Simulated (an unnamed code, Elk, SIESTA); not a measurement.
Ti: 3 runs at one level of theory

```
Ti
1.0
     0.00000    2.03000    2.03000
     2.03000    0.00000    2.03000
     2.03000    2.03000    0.00000
Ti
1
Direct
  0.00000 0.00000 0.00000
```

This isn't the form of Ti at room conditions, which is hcp.

Alike in all runs: task equation of state; functional LDA; k mesh 11 × 11 × 11; occupations fermi-dirac, width 0.05 eV; no spin polarisation; no spin-orbit coupling. LDA stands for any of its common fits.

| program and potentials | plane-wave cutoff (eV) | notes | equilibrium volume (Å³/atom) | bulk modulus (GPa) |
| --- | --- | --- | --- | --- |
| SIESTA, files PseudoDojo sr-lda-0.4.1-standard, DZP (energy shift 0.003 Ry; two zetas on semicore shells) | - | atomic basis | 16.08 | 122.3 |
| Elk, all-electron APW+lo, large basis | - | - | ? | ? |
| unnamed code, all-electron LAPW, scalar-relativistic | - | - | 15.99 | 123.5 |

Task: Estimate from the other rows what the run with Elk, all-electron APW+lo, large basis gave.

Result: Equilibrium volume 16.00 Å³/atom; bulk modulus 123.7 GPa. The other rows, which needn't bracket it: equilibrium volume 15.99 to 16.08; bulk modulus 122.3 to 123.5.

The unnamed code was a development build.
